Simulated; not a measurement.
This script for a charge-density difference against the sublattices of SnS, space group Cmcm with the program, Python API holds a mistake.

`drho.py`
```python
import logging
import sys

import dft as az
import numpy as np

logging.basicConfig(stream=sys.stdout, format='%(levelname)s %(message)s')
logger = logging.getLogger('run')
logger.setLevel(logging.INFO)

FUNCTIONAL = 'PBEsol'
OCCUPATIONS = 'Marzari-Vanderbilt'
NET_CHARGE = -1
MAX_SCF = 50
CUTOFF_EV = 460
KGRID = (6, 6, 6)

vectors0 = np.array([
    [2.074, -5.74, 0.0],
    [2.074, 5.74, 0.0],
    [0.0, 0.0, 4.177],
])
sites = [
    ('Sn', [0.88, 0.12, 0.25]),
    ('Sn', [0.12, 0.88, 0.75]),
    ('S', [0.651, 0.349, 0.25]),
    ('S', [0.349, 0.651, 0.75]),
]


def build(cell):
    crystal = az.Crystal(lattice=az.Lattice.of(cell))
    for symbol, position in sites:
        crystal = crystal.atom(symbol, position)
    return crystal

def solve(crystal):
    return (
        crystal.calculation()
        .functional(FUNCTIONAL)
        .occupations(OCCUPATIONS)
        .charge(NET_CHARGE)
        .scf(max_iterations=MAX_SCF)
        .basis(CUTOFF_EV, grid_basis='typed')
        .kpoints(*KGRID)
        .density()
        .run(threads=1)
    )


whole = solve(build(vectors0))
difference = whole.density().channels[0].density_e_per_ang3.copy()
binding = whole.report['free_energy_ev']
for element in ['Sn', 'S']:
    part = az.Crystal(lattice=az.Lattice.of(vectors0))
    for symbol, position in sites:
        if symbol == element:
            part = part.atom(symbol, position)
    alone = solve(part)
    difference -= alone.density().channels[0].density_e_per_ang3
    binding -= alone.report['free_energy_ev']
    logger.info(f'{element} sublattice: {alone.report["n_electrons"]:g} electrons, {alone.report["n_iterations"]} iterations')

voxel = abs(np.linalg.det(vectors0)) / difference.size
logger.info(f'energy of the crystal less its unpolarised sublattices: {binding / len(sites):.4f} eV/atom')
logger.info(f'net charge of the difference {difference.sum() * voxel:.5f} e, charge moved {0.5 * np.abs(difference).sum() * voxel:.3f} e')
logger.info(f'extremes {difference.min():.4f} and {difference.max():.4f} e/A^3')
for (symbol, position) in sites:
    index = tuple(int(round(p * n)) % n for p, n in zip(position, difference.shape))
    logger.info(f'  change of the pseudo-density at the grid point nearest {symbol}: {difference[index]:+.4f} e/A^3')
profile = difference.mean(axis=(0, 1))
print('planar mean along the third vector:', np.round(profile[:: max(len(profile) // 12, 1)], 4))
```

```console
$ python drho.py
INFO Sn sublattice: 29 electrons, 9 iterations
INFO S sublattice: 13 electrons, 8 iterations
INFO energy of the crystal less its unpolarised sublattices: -0.8226 eV/atom
INFO net charge of the difference -1.00000 e, charge moved 0.805 e
INFO extremes -0.0602 and 0.0927 e/A^3
INFO   change of the pseudo-density at the grid point nearest Sn: -0.0447 e/A^3
INFO   change of the pseudo-density at the grid point nearest Sn: -0.0447 e/A^3
INFO   change of the pseudo-density at the grid point nearest S: -0.0136 e/A^3
INFO   change of the pseudo-density at the grid point nearest S: -0.0136 e/A^3
planar mean along the third vector: [-0.0097 -0.0097 -0.01   -0.0105 -0.0106 -0.0102 -0.0098 -0.0097 -0.0097
 -0.0098 -0.0102 -0.0106 -0.0105 -0.01   -0.0097]
```

The script ran to its end, but the result can't be trusted. Why?

The fault: the net charge is wrong for this system. Mended:

```diff
--- before
+++ after
@@ -12,3 +12,2 @@
 OCCUPATIONS = 'Marzari-Vanderbilt'
-NET_CHARGE = -1
 MAX_SCF = 50
@@ -41,3 +40,2 @@
         .occupations(OCCUPATIONS)
-        .charge(NET_CHARGE)
         .scf(max_iterations=MAX_SCF)
```

With that change:

```console
$ python drho.py
INFO Sn sublattice: 28 electrons, 7 iterations
INFO S sublattice: 12 electrons, 7 iterations
INFO energy of the crystal less its unpolarised sublattices: -2.5247 eV/atom
INFO net charge of the difference 0.00000 e, charge moved 0.873 e
INFO extremes -0.0581 and 0.1242 e/A^3
INFO   change of the pseudo-density at the grid point nearest Sn: -0.0354 e/A^3
INFO   change of the pseudo-density at the grid point nearest Sn: -0.0354 e/A^3
INFO   change of the pseudo-density at the grid point nearest S: -0.0300 e/A^3
INFO   change of the pseudo-density at the grid point nearest S: -0.0300 e/A^3
planar mean along the third vector: [ 0.0004  0.0005  0.0002 -0.0006 -0.0009 -0.0002  0.0004  0.0004  0.0004
  0.0004 -0.0002 -0.0009 -0.0006  0.0002  0.0005]
```

What to keep in mind:
- Of the deposited cell: it was measured well above room temperature.
- This is a high-temperature or high-pressure form, not the ambient phase.
- Densities and potentials on the grid are those of the valence electrons, and inside the cores they hang on the potentials used.
- The starting cell is as deposited in a crystallographic database; the results hold for this polymorph, which needn't be the stable one.
- Charge moved counts every rearrangement, bonding and polarisation too, and is no transfer between atoms; the bare sublattices are artificial references. Values near the nuclei depend on the potentials.
- The whole script took 16 s on 1 thread of Intel(R) Xeon(R) Platinum 8259CL CPU @ 2.50GHz (Skylake/Cascade Lake) (shared host), peak memory 0.5 GiB.
